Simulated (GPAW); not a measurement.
# SrFeO3: band structure with PBEsol+U

Crystal: SrFeO3.

```
Sr Fe O
1.0
     3.82881    0.00000    0.00000
     0.00000    3.82881    0.00000
     0.00000    0.00000    3.82881
Sr Fe O
1 1 3
Direct
  0.00000 0.00000 0.00000
  0.50000 0.50000 0.50000
  0.50000 0.50000 0.00000
  0.50000 0.00000 0.50000
  0.00000 0.50000 0.50000
```

The cell is a database's computed one.

| Property | Result |
| --- | --- |
| Program | GPAW 26.7.0 |
| Task | band structure |
| Functional | PBEsol |
| Potentials or basis | PAW data sets generated in the run's folder for this functional |
| Cutoff | 800 eV |
| Basis | pw |
| k mesh | 6 × 6 × 6 |
| Occupations | fermi-dirac, width 0.05 eV |
| Spin | collinear spin, ferromagnetic start |
| Starting moments | [0.0, 3.0, 0.0, 0.0, 0.0] μB |
| Hubbard terms | Fe d U = 6 eV |
| Maxiter | 150 |
| Band path | GXMGRX,MR |
| Band points | 60 |

- Pressure: 6.6 GPa
- Band gap along the path: none (metal or under the smearing width)
- Net moment: 4.16 μB per cell
- Site moments: Sr +0.00; Fe +3.98; O +0.02 μB

Levels at the corners of the path, in eV from the Fermi level:
Spin up:
| point | band 18 | band 19 | band 20 | band 21 | band 22 | band 23 |
| --- | --- | --- | --- | --- | --- | --- |
| Γ | -1.29 | -0.52 | -0.52 | -0.52 | 5.61 | 5.61 |
| X | -1.11 | -1.06 | -1.06 | -0.96 | 7.63 | 7.86 |
| M | -1.63 | -1.63 | -0.14 | 1.63 | 8.38 | 8.61 |
| Γ | -1.29 | -0.52 | -0.52 | -0.52 | 5.61 | 5.61 |
| R | -0.05 | -0.05 | 1.65 | 1.65 | 7.20 | 7.20 |
| X | -1.11 | -1.06 | -1.06 | -0.96 | 7.63 | 7.86 |
| M | -1.63 | -1.63 | -0.14 | 1.63 | 8.38 | 8.61 |
| R | -0.05 | -0.05 | 1.65 | 1.65 | 7.20 | 7.20 |
Spin down:
```
point  band 12  band 13  band 14  band 15  band 16  band 17  band 18  band 19  band 20  band 21
    Γ    -1.12    -1.12    -0.47    -0.47    -0.47     1.85     1.85     1.85     2.56     2.56
    X    -2.17    -2.17    -1.99    -1.00    -1.00     1.97     2.57     3.37     3.37     4.24
    M    -2.73    -2.73    -1.53    -1.53     0.04     3.25     3.36     3.36     3.65     6.06
    Γ    -1.12    -1.12    -0.47    -0.47    -0.47     1.85     1.85     1.85     2.56     2.56
    R    -3.51    -3.51     0.13     0.13     0.13     3.83     3.83     3.83     6.07     6.07
    X    -2.17    -2.17    -1.99    -1.00    -1.00     1.97     2.57     3.37     3.37     4.24
    M    -2.73    -2.73    -1.53    -1.53     0.04     3.25     3.36     3.36     3.65     6.06
    R    -3.51    -3.51     0.13     0.13     0.13     3.83     3.83     3.83     6.07     6.07
```

It took 90 s on 1 thread of AMD EPYC 9R45 96-Core Processor (Zen 5), on a shared host, peak memory 0.61 GiB.

Caveat: a cell with one magnetic atom can't hold antiferromagnetic order, which such compounds often take. The state reached can hang on the start; a lower one may exist.
